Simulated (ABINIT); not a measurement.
Crystal: K.

```
K
1.0
    -2.69756    2.69756    2.69756
     2.69756   -2.69756    2.69756
     2.69756    2.69756   -2.69756
K
1
Direct
  0.00000 0.00000 0.00000
```

- Program: ABINIT 10.8.3 (patched build)
- Task: relaxation of cell and atoms
- Functional: LDA
- Potentials or basis: JTH PAW LDA v2.0
- Cutoff: 435 eV
- k mesh: 5 × 5 × 5
- Occupations: fermi-dirac, width 0.05 eV
- Spin: no spin polarisation

At the start: pressure -0.6 GPa; volume 78.52 Å³/atom.

**Question.** How do energy, volume and symmetry change on relaxing?

**Answer.** Over 5 steps the energy falls by 32.8 meV/atom and the volume is 64.01 Å³/atom (-18.5 %); space group Im-3m (No. 229, to 0.05 Å).

The path:
```tsv
step	energy change (eV)	largest force (eV/Å)	pressure (GPa)	volume (Å³)
1	0.0000	0.0000	-0.62	78.52
2	-0.0006	0.0000	-0.61	78.37
3	-0.0323	0.0000	0.11	62.49
4	-0.0328	0.0000	-0.03	64.40
5	-0.0328	0.0000	0.00	64.01
```

Final structure:
```cif
data_structure
_symmetry_space_group_name_H-M 'P 1'
_symmetry_Int_Tables_number 1
_cell_length_a 4.3647
_cell_length_b 4.3647
_cell_length_c 4.3647
_cell_angle_alpha 109.471
_cell_angle_beta 109.471
_cell_angle_gamma 109.471
_cell_volume 64.01
loop_
_atom_site_label
_atom_site_type_symbol
_atom_site_fract_x
_atom_site_fract_y
_atom_site_fract_z
_atom_site_occupancy
K1 K 0.00000 0.00000 0.00000 1
```

Caveat: the volume moved by over 15 %.

The LDA cell relaxation behind this needed 36 s (wall time) on one thread of Intel Xeon Platinum 8488C (Sapphire Rapids). The command was `abinit run.abi > log 2>&1`. The host was shared, so the time is rough.
